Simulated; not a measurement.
## RuN: computed properties

Theory: DFT PBE, scalar-relativistic, plane waves, PAW.

Cutoff 420 eV; k points 16×16×16 on the computed 2-atom cell (Γ-centred); Gaussian smearing, width 0.10 eV; no spin polarisation.

The structure is relaxed at this level of theory with its symmetry kept. Whether it is the stable form of this composition wasn't checked.

```xyz
2
Lattice="0.0000 2.2736 2.2736 2.2736 0.0000 2.2736 2.2736 2.2736 0.0000" Properties=species:S:1:pos:R:3 pbc="T T T"
Ru    0.0000    0.0000    0.0000
N     3.4104    3.4104    3.4104
```

```
Space group                                                       : F-43m (No. 216)
Volume per atom                                                   : 11.75 Å³
Formation energy from the elements' standard states (uncorrected) : +0.267 eV/atom
Kohn–Sham band gap                                                : none (metal)
Density of states at the Fermi level                              : 1.19 states/eV per cell
Löwdin character within 0.5 eV of the Fermi level                 : Ru 4d 68 %, N 2p 23 %, unprojected 4 %
Bader charges (e)                                                 : Ru (1 in the cell) 0.98, N (1 in the cell) -0.98
```

Spin polarisation was left out, and a magnetic state may lie lower.

A ferromagnetic start lost its moments in a first run, so spin was left out; other magnetic orders weren't tried.

Cost: 1 run of about 0.61 core-minutes, on Arm Neoverse V1 (shared hosts).